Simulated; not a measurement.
Input for the program (plane-wave DFT, PAW):

```yaml
crystal:
  lattice:
    - [0.0, 2.5575, 2.5575]
    - [2.5575, 0.0, 2.5575]
    - [2.5575, 2.5575, 0.0]
  atoms:
    - { symbol: Hf, position: [0.0, 0.0, 0.0] }
    - { symbol: O, position: [0.25, 0.25, 0.25] }
    - { symbol: O, position: [0.75, 0.75, 0.75] }
basis:
  ecutwfc: 420
kpoints:
  mp_grid: { grid: [6, 6, 6] }
hamiltonian:
  xc: pbe
scf:
  occupations: { method: gaussian, width: 0.1 }
output:
  forces: true
  stress: true
  eigenvalues: true
```

Launched with
```bash
dft run input.yaml --threads 1 --pin off --max-ram 2560MiB --backend cpu --events-out ev --progress --plain --runs-dir out
```

These are results of DFT PBE, scalar-relativistic, plane waves, PAW, not measurements.

Part of what the program printed, abridged (iterations and final results):

```
SCF iter   1: F=—  HF=-16861.406408 eV  |F-HF|=—  |Δ(HF+E_count)|=         —  Δρ=2.41e-3  dr2=1.41e-3  ethr=1.77e-3  ⟨swp⟩=4.2  Hψ=1331  notcnv=0
SCF iter   2: F=—  HF=-16861.407357 eV  |F-HF|=—  |Δ(HF+E_count)|=   9.49e-4  Δρ=1.84e-3  dr2=8.18e-4  ethr=3.70e-6  ⟨swp⟩=2.0  Hψ=763  notcnv=0
SCF iter   3: F=—  HF=-16861.407242 eV  |F-HF|=—  |Δ(HF+E_count)|=   1.15e-4  Δρ=6.76e-4  dr2=5.72e-5  ethr=2.15e-6  ⟨swp⟩=2.0  Hψ=530  notcnv=0
SCF iter   4: F=—  HF=-16861.407522 eV  |F-HF|=—  |Δ(HF+E_count)|=   2.80e-4  Δρ=1.23e-4  dr2=4.22e-6  ethr=1.50e-7  ⟨swp⟩=2.0  Hψ=653  notcnv=0
SCF iter   5: F=—  HF=-16861.407522 eV  |F-HF|=—  |Δ(HF+E_count)|=   8.19e-7  Δρ=5.57e-5  dr2=6.84e-7  ethr=1.11e-8  ⟨swp⟩=2.4  Hψ=535  notcnv=0
SCF iter   6: F=-16861.407521 eV  HF=-16861.407521 eV  |F-HF|=4.70e-8  |Δ(HF+E_count)|=   1.05e-7  Δρ=1.57e-5  dr2=4.08e-8  ethr=2.63e-10  ⟨swp⟩=3.8  Hψ=1653  notcnv=0
SCF 1 converged in 6 iterations: F = -16861.407521 eV  dr2 = 4.08e-8
SCF converged after 6 iterations
Free energy (F): -16861.407521 eV
Harris-Foulkes:  -16861.407521 eV  (|F-HF|=4.70e-8)
Internal energy: -16861.407521 eV  (E = F + TS)
E sigma→0 (E₀):  -16861.407521 eV
Fermi energy:    17.385062 eV
--- Per-component energies (eV) ---
  E_band       = 31.849592
  E_kinetic    = 769.824354
  E_local      = -5811.760172  (includes V_loc(G=0)·N_el)
  E_nonlocal   = -1147.590451
  E_hartree    = 2659.725616
  E_xc         = -447.324720
  E_vxc        = -454.250370  (∫ρ·V_xc dr)
  E_paw        = -7242.179945  (= ΣΔE_a)
  E_vpaw       = 1356.165712  (= ΣTr[D̂ρ^β])
  E_aug_tail   = 0.004955  (compensation charges beyond the density's cutoff)
  E_ewald      = -5642.107159
  E_smearing   =  0.000000  (= −TS)
--- Forces (eV/Å), atoms counted from 1 ---
  atom   1  Hf     0.00000000     0.00000000     0.00000000
  atom   2  O      0.00000000     0.00000000     0.00000000
  atom   3  O      0.00000000     0.00000000     0.00000000
--- Stress (GPa, compression-positive) ---
       -2.461450       0.000000       0.000000
        0.000000      -2.461450       0.000000
        0.000000       0.000000      -2.461450
  P = ⅓ Tr σ = -2.4614 GPa (-24.614 kbar)
--- Band table (eV; the first three rows and the last of 16) ---
  k-point 0: bands = ["-45.6329", "-14.1575", "-14.1575", "-14.1575", "-3.0841", "-0.3481", "4.4656", "4.4656", "4.4656", "4.5269", "4.5269", "4.5269", "4.7218", "10.2960", "10.2960", "10.2960", "14.9189", "14.9189", "14.9189", "19.3478", "19.3478", "21.1023", "25.6340"]
  k-point 1: bands = ["-45.6299", "-14.2604", "-14.1688", "-14.1688", "-2.7544", "-0.5709", "4.4704", "4.4704", "4.4723", "4.5185", "4.5185", "4.5272", "4.6550", "10.5509", "10.5509", "10.9875", "14.1720", "14.4751", "14.4751", "19.7738", "19.7738", "22.0534", "24.6430"]
  k-point 2: bands = ["-45.6238", "-14.4560", "-14.1915", "-14.1915", "-2.1283", "-0.9035", "4.4762", "4.4762", "4.4906", "4.5078", "4.5078", "4.5276", "4.5686", "11.0665", "11.0665", "12.2792", "12.9985", "13.8808", "13.8808", "20.1189", "20.1189", "22.2129", "24.7294"]
  k-point 15: bands = ["-45.6167", "-14.4982", "-14.3471", "-14.2707", "-1.3280", "-1.1693", "4.4883", "4.4942", "4.4947", "4.4967", "4.5000", "4.5081", "4.5290", "9.7732", "11.2094", "12.5389", "13.4745", "14.0890", "15.3771", "19.8960", "20.7525", "22.1133", "22.7878"]
```

The calculation finished and met its thresholds.

It took 0.53 s on 1 thread of Intel(R) Xeon(R) 6975P-C (Granite Rapids) (shared host), peak memory 0.31 GiB.

The k mesh is coarse. Spin–orbit coupling is left out, which can shift energies with elements as heavy as these.